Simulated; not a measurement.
Wires are cut from relaxed bulk CaF2 (Fm-3m, 13.94 Å³/atom, gap on the mesh 7.14 eV); atoms and period are relaxed, and energies count from that bulk.

The calculation used an electronic-structure code, DFT PBE, scalar-relativistic, plane waves, PAW.

Cutoff 420 eV, Gaussian smearing of 0.05 eV, energies at zero smearing, symmetry of each start kept, no spin polarisation.

```tsv
start	atoms	k mesh	excess energy (eV per host atom)	line energy (eV/Å)	period (Å)	gap on the mesh (eV)	highest filled level or Fermi level under vacuum (eV)
[111] wire, 18 host atoms a period*	18	1×1×4	0.342	0.802	7.673	6.18	-
[111] wire, 24 host atoms a period*	24	1×1×4	0.272	0.988	6.603	5.73	7.28
```

A dash: not computed, or not clear enough to read.

* ends far from its start.

Each run keeps its start's symmetry and one magnetic start, so lower states can exist.

Cost: 2 runs of about 63 core-minutes in all, on Intel Xeon Platinum 8375C (Ice Lake) (shared hosts).